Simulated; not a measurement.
**Cost of a DFT run on LiAl2H6BrO6**

```yaml
crystal:
  lattice:
    - [5.2034555308, 0.0, 0.0]
    - [-2.6017277654, 4.5063246772, 0.0]
    - [0.0, 0.0, 14.532]
  atoms:
    - { symbol: Li, position: [0.0, 0.0, 0.5] }
    - { symbol: Li, position: [0.0, 0.0, 0.0] }
    - { symbol: Al, position: [0.3333333333, 0.6666666667, 0.5] }
    - { symbol: Al, position: [0.6666666667, 0.3333333333, 0.5] }
    - { symbol: Al, position: [0.6666666667, 0.3333333333, 0.0] }
    - { symbol: Al, position: [0.3333333333, 0.6666666667, 0.0] }
    - { symbol: H, position: [0.0, 0.6855, 0.868231] }
    - { symbol: H, position: [0.3145, 0.3145, 0.868231] }
    - { symbol: H, position: [0.6855, 0.0, 0.868231] }
    - { symbol: H, position: [0.0, 0.3145, 0.131769] }
    - { symbol: H, position: [0.6855, 0.6855, 0.131769] }
    - { symbol: H, position: [0.3145, 0.0, 0.131769] }
    - { symbol: H, position: [0.0, 0.3145, 0.368231] }
    - { symbol: H, position: [0.6855, 0.6855, 0.368231] }
    - { symbol: H, position: [0.3145, 0.0, 0.368231] }
    - { symbol: H, position: [0.0, 0.6855, 0.631769] }
    - { symbol: H, position: [0.3145, 0.3145, 0.631769] }
    - { symbol: H, position: [0.6855, 0.0, 0.631769] }
    - { symbol: Br, position: [0.0, 0.0, 0.25] }
    - { symbol: Br, position: [0.0, 0.0, 0.75] }
    - { symbol: O, position: [0.0, 0.630886, 0.93303] }
    - { symbol: O, position: [0.369114, 0.369114, 0.93303] }
    - { symbol: O, position: [0.630886, 0.0, 0.93303] }
    - { symbol: O, position: [0.0, 0.369114, 0.06697] }
    - { symbol: O, position: [0.630886, 0.630886, 0.06697] }
    - { symbol: O, position: [0.369114, 0.0, 0.06697] }
    - { symbol: O, position: [0.0, 0.369114, 0.43303] }
    - { symbol: O, position: [0.630886, 0.630886, 0.43303] }
    - { symbol: O, position: [0.369114, 0.0, 0.43303] }
    - { symbol: O, position: [0.0, 0.630886, 0.56697] }
    - { symbol: O, position: [0.369114, 0.369114, 0.56697] }
    - { symbol: O, position: [0.630886, 0.0, 0.56697] }
kpoints:
  mp_grid: { grid: [5, 5, 2] }
scf:
  occupations: { method: fermi_dirac, width: 0.02 }
hamiltonian:
  xc: pbe
  pseudopotentials: { kind: paw }
output:
  forces: true
  stress: true
  populations: true
  efg:
    quadrupole_moments_barn: { Li: -0.0401, Al: 0.1466, H: 0.00285783, Br: 0.2579, O: -0.02558 }
    contact_densities: true
```

```sh
dft run input.yaml --threads 1 --pin off --max-ram 2560MiB --backend cpu --events-out ev --progress --plain --runs-dir out
```

It runs on 1 thread of Intel Xeon 6975P-C (Granite Rapids) (x86_64; 48 cores open to the job, memory cap 2.5 GiB, no GPU), a shared host with a load of 0.6 a core.

Q: How much time and memory should be set aside?

A: About 17 s of wall time (17 s of CPU time) and 0.79 GiB. The run holds 116 valence electrons in 90 bands, about 6619 plane waves a k-point and 10 irreducible k-points, and took 7 SCF iterations. Times on a shared host vary by tens of per cent.
